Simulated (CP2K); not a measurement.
# LaP (Fm-3m) in CP2K: reference runs, part 2 of 2

CP2K 2026.2.

## 3. Single point, PBE (atoms moved at random, drawn with an rms of 0.05 Å)

The input, lap_scf.inp:

```
&GLOBAL
  PROJECT lap_scf
  RUN_TYPE ENERGY_FORCE
  PRINT_LEVEL LOW
&END GLOBAL
&FORCE_EVAL
  METHOD QS
  STRESS_TENSOR ANALYTICAL
  &DFT
    BASIS_SET_FILE_NAME BASIS_MOLOPT_UCL
    BASIS_SET_FILE_NAME BASIS_MOLOPT_UZH
    POTENTIAL_FILE_NAME GTH_POTENTIALS
    &MGRID
      CUTOFF 450
      REL_CUTOFF 60
      NGRIDS 4
    &END MGRID
    &QS
      METHOD GPW
      EPS_DEFAULT 1.0E-10
    &END QS
    &KPOINTS
      SCHEME MONKHORST-PACK 8 8 8
      GAMMA_CENTERED T
      SYMMETRY T
      SYMMETRY_BACKEND SPGLIB
    &END KPOINTS
    &SCF
      SCF_GUESS ATOMIC
      EPS_SCF 1.0E-6
      MAX_SCF 100
      ADDED_MOS 15
      CHOLESKY OFF
      EPS_EIGVAL 1.0E-7
      &DIAGONALIZATION ON
        ALGORITHM STANDARD
      &END DIAGONALIZATION
      &MIXING ON
        METHOD BROYDEN_MIXING
        ALPHA 0.4
        BETA 1.5
        NBUFFER 8
      &END MIXING
      &SMEAR ON
        METHOD FERMI_DIRAC
        ELECTRONIC_TEMPERATURE 580.23
      &END SMEAR
    &END SCF
    &XC
      &XC_FUNCTIONAL PBE
      &END XC_FUNCTIONAL
    &END XC
    &PRINT
      &KPOINTS ON
      &END KPOINTS
      &MULLIKEN ON
      &END MULLIKEN
      &MO ON
        ENERGIES T
        OCCUPATION_NUMBERS T
        &EACH
          QS_SCF 0
        &END EACH
        ADD_LAST NUMERIC
      &END MO
      &LOWDIN ON
      &END LOWDIN
      &HIRSHFELD ON
        SHAPE_FUNCTION DENSITY
      &END HIRSHFELD
      &E_DENSITY_CUBE ON
        STRIDE 1
      &END E_DENSITY_CUBE
      &V_HARTREE_CUBE ON
        STRIDE 1
      &END V_HARTREE_CUBE
      &ELF_CUBE ON
        STRIDE 1
      &END ELF_CUBE
    &END PRINT
  &END DFT
  &SUBSYS
    &CELL
      A 4.2603183566 0.0000000000 0.0000000000
      B 2.1301591783 3.6895439251 0.0000000000
      C 2.1301591783 1.2298479750 3.4785353719
      PERIODIC XYZ
    &END CELL
    &COORD
      SCALED
      La  0.0113320000 -0.0063060000 -0.0026040000
      P   0.4870100000 0.4999040000 0.5043300000
    &END COORD
    &KIND La
      BASIS_SET TZVP-MOLOPT-SR-GTH-q11
      POTENTIAL GTH-PBE-q11
    &END KIND
    &KIND P
      BASIS_SET TZVP-MOLOPT-PBE-GTH-q5
      POTENTIAL GTH-PBE-q5
      POTENTIAL_FILE_NAME POTENTIAL_UZH
    &END KIND
    &PRINT
      &ATOMIC_COORDINATES ON
      &END ATOMIC_COORDINATES
      &CELL ON
      &END CELL
    &END PRINT
  &END SUBSYS
  &PRINT
    &FORCES ON
    &END FORCES
    &STRESS_TENSOR ON
    &END STRESS_TENSOR
  &END PRINT
&END FORCE_EVAL
```

Potentials or basis: GTH_POTENTIALS La GTH-PBE-q11; POTENTIAL_UZH P GTH-PBE-q5; TZVP-MOLOPT-SR-GTH, TZVP-MOLOPT-PBE-GTH basis.

Launch:

```sh
> OMP_NUM_THREADS=1 cp2k.psmp -i lap_scf.inp -o lap_scf.out
```

lap_scf.out:

```text

 CP2K| version string:                                       CP2K version 2026.2
 CP2K| Input file name                                               lap_scf.inp

 GLOBAL| Force Environment number                                              1
 GLOBAL| Basis set file name                                    BASIS_MOLOPT_UCL
 GLOBAL| Potential file name                                      GTH_POTENTIALS
 GLOBAL| MM Potential file name                                     MM_POTENTIAL
 GLOBAL| Coordinate file name                                      __STD_INPUT__
 GLOBAL| Method name                                                        CP2K
 GLOBAL| Project name                                                    lap_scf
 GLOBAL| Run type                                                   ENERGY_FORCE
 GLOBAL| FFT library                                                       FFTW3
[... 8 lines left out ...]
 GLOBAL| CPU model name                                                  UNKNOWN

 CELL| Volume [angstrom^3]:                                            54.677816
 CELL| Vector a [angstrom]:       4.260     0.000     0.000   |a| =     4.260318
 CELL| Vector b [angstrom]:       2.130     3.690     0.000   |b| =     4.260318
 CELL| Vector c [angstrom]:       2.130     1.230     3.479   |c| =     4.260318
 CELL| Angle (b,c), alpha [degree]:                                    60.000000
 CELL| Angle (a,c), beta  [degree]:                                    60.000000
 CELL| Angle (a,b), gamma [degree]:                                    60.000000
 CELL| Numerically orthorhombic:                                              NO
 CELL| Periodicity                                                           XYZ

 CELL_REF| Volume [angstrom^3]:                                        54.677816
 CELL_REF| Vector a [angstrom     4.260     0.000     0.000   |a| =     4.260318
 CELL_REF| Vector b [angstrom     2.130     3.690     0.000   |b| =     4.260318
 CELL_REF| Vector c [angstrom     2.130     1.230     3.479   |c| =     4.260318
 CELL_REF| Angle (b,c), alpha [degree]:                                60.000000
 CELL_REF| Angle (a,c), beta  [degree]:                                60.000000
 CELL_REF| Angle (a,b), gamma [degree]:                                60.000000
 CELL_REF| Numerically orthorhombic:                                          NO
 CELL_REF| Periodicity                                                       XYZ

[... 9 lines left out ...]

  Total number of            - Atomic kinds:                                   2
                             - Atoms:                                          2
                             - Shell sets:                                     2
                             - Shells:                                        18
                             - Primitive Cartesian functions:                 11
                             - Cartesian basis functions:                     59
                             - Spherical basis functions:                     52

  Maximum angular momentum of- Orbital basis functions:                        3
                             - Local part of the GTH pseudopotential:          2
                             - Non-local part of the GTH pseudopotential:      3

 MODULE QUICKSTEP: ATOMIC COORDINATES IN ANGSTROM

   Atom Kind Element         X             Y             Z       Z(eff)     Mass
      1    1 La   57      0.029298     -0.026469     -0.009058  11.0000 138.9055
      2    2 P    15      4.213996      2.464667      1.754330   5.0000  30.9738

 SCF PARAMETERS         Density guess:                                    ATOMIC
                        --------------------------------------------------------
                        max_scf:                                             100
                        max_scf_history:                                       0
                        max_diis:                                              4
[... 5 lines left out ...]
                        --------------------------------------------------------
                        level_shift [a.u.]:                             0.000000
[... 81 lines left out ...]
     1 NoMix/Diag. 0.40E+00     1.21824716       -38.6096113253 -3.86E+01
     2 Broy./Diag. 0.40E+00     0.04539867       -38.2177960138  3.92E-01
     3 Broy./Diag. 0.40E+00     0.10031161       -38.3128189119 -9.50E-02
     4 Broy./Diag. 0.40E+00     0.01187962       -38.3870082169 -7.42E-02
     5 Broy./Diag. 0.40E+00     0.00883139       -38.3700724516  1.69E-02
     6 Broy./Diag. 0.40E+00     0.00130913       -38.3736697465 -3.60E-03
     7 Broy./Diag. 0.40E+00     0.00045981       -38.3745196341 -8.50E-04
     8 Broy./Diag. 0.40E+00     0.00084441       -38.3772743349 -2.75E-03
     9 Broy./Diag. 0.40E+00     0.00004353       -38.3783875930 -1.11E-03
    10 Broy./Diag. 0.40E+00     0.00007714       -38.3786467627 -2.59E-04
    11 Broy./Diag. 0.40E+00     0.00000717       -38.3787728415 -1.26E-04
    12 Broy./Diag. 0.40E+00     0.00000341       -38.3787896751 -1.68E-05
    13 Broy./Diag. 0.40E+00     0.00000061       -38.3787909103 -1.24E-06

  *** SCF run converged in    13 steps ***

  Electronic density on regular grids:        -15.9999999996        0.0000000004
  Core density on regular grids:               15.9999999980       -0.0000000020
  Total charge density on r-space grids:       -0.0000000017
  Total charge density g-space grids:          -0.0000000017

  Overlap energy of the core charge distribution:               0.00000000000001
  Self energy of the core charge distribution:                -80.19690715113541
  Core Hamiltonian energy:                                     16.10604267710936
  Hartree energy:                                              31.78570850039250
  Exchange-correlation energy:                                 -6.07357090422925
  Electronic entropic energy:                                  -0.00006403242923
  Fermi energy:                                                 0.27335473363487

  Total energy:                                               -38.37879091026872
  Total energy (extrapolated to T->0):                        -38.37875889405410

 MO| EIGENVALUES AND OCCUPATION NUMBERS FOR K POINT 1
 MO|
 MO|  Index      Eigenvalue [a.u.]        Eigenvalue [eV]             Occupation
 MO|      1              -0.938533             -25.538774               2.000000
 MO|      2              -0.325919              -8.868720               2.000000
 MO|      3              -0.306426              -8.338282               2.000000
 MO|      4              -0.306388              -8.337252               2.000000
 MO|      5              -0.025479              -0.693309               2.000000
 MO|      6               0.168027               4.572244               2.000000
[... 392 lines left out ...]
 MO|     22               0.662377              18.024198               0.000000
 MO|     23               0.700183              19.052951               0.000000
 MO| Sum:                                                              16.000000
 MO| E(Fermi):            0.273355 a.u.          7.438361 eV

 [... the levels of further k-points ...]

 The electron density is written in Cube    file format to the file:

 lap_scf-ELECTRON_DENSITY-1_0.cube

 !-----------------------------------------------------------------------------!
                     Mulliken Population Analysis

 #  Atom  Element  Kind  Atomic population                           Net charge
       1     La       1         10.181266                              0.818734
       2     P        2          5.818734                             -0.818734
 # Total charge                             16.000000                 -0.000000

 !-----------------------------------------------------------------------------!

 !-----------------------------------------------------------------------------!
                           Hirshfeld Charges

  #Atom  Element  Kind  Ref Charge     Population                    Net charge
      1       La     1      11.000         10.748                         0.252
      2       P      2       5.000          5.252                        -0.252

  Total Charge                                                            0.000
 !-----------------------------------------------------------------------------!

 LOWDIN POPULATION ANALYSIS

 #  Atom  Element  Kind  Atomic population                           Net charge
       1     La       1         11.402647                             -0.402647
       2     P        2          4.597353                              0.402647
 # Total charge                             16.000000                 -0.000000

               ----- ELF is computed on the real space grid -----

 ELF is written in Cube    file format to the file:

 lap_scf-ELF_S1-1_0.cube

 ENERGY| Total FORCE_EVAL ( QS ) energy [hartree]            -38.378789381331856

 FORCES| Atomic forces [hartree/bohr]
 FORCES|   Atom     x               y               z               |f|
 FORCES|      1 -4.14507768E-03  1.71166557E-03  1.31507622E-03   4.67342417E-03
 FORCES|      2  4.14507386E-03 -1.71167419E-03 -1.31508485E-03   4.67342637E-03
 FORCES| Sum    -3.81329850E-09 -8.61456246E-09 -8.62813697E-09
 FORCES| Total atomic force                                       1.27748456E-08

 STRESS| Analytical stress tensor [bar]
 STRESS|                        x                   y                   z
 STRESS|      x        1.38428327331E+04   7.74401787672E+02   4.19526465976E+02
 STRESS|      y        7.74401787672E+02   1.41872796830E+04  -9.47541269529E+02
 STRESS|      z        4.19526465976E+02  -9.47541269529E+02   1.48192224192E+04
 STRESS| 1/3 Trace                                             1.42831116118E+04
 STRESS| Determinant                                           2.88595049144E+12

 STRESS| Eigenvectors and eigenvalues of the analytical stress tensor [bar]
 STRESS|                        1                   2                   3
 STRESS| Eigenvalues   1.27819673020E+04   1.45554773399E+04   1.55118901934E+04
 STRESS|      x           0.637096658097      0.765878646195     -0.086820202400
 STRESS|      y          -0.640347479010      0.463219339071     -0.612685033306
 STRESS|      z          -0.429025587078      0.445934684919      0.785543953206
```

What came out:

```
Free energy            : -1044.3400 eV
Pressure               : 1.4 GPa
Largest force          : 0.240 eV/Å
Band gap on the k mesh : none (metal or under the smearing width)
Mulliken charges       : La +0.82; P -0.82 e
Hirshfeld charges      : La +0.25; P -0.25 e
```

Forces in eV/Å, atoms in the order of the input:
```
La  -0.213  0.088  0.068
P    0.213 -0.088 -0.068
```

Stress tensor (GPa, compression positive):
```
 1.38  0.08  0.04
 0.08  1.42 -0.09
 0.04 -0.09  1.48
```

Caveat: Mulliken charges move with the basis; the basis of atomic orbitals isn't converged, which shifts pressures, moduli and gaps. Spin-orbit coupling is left out, which matters for the levels of La.
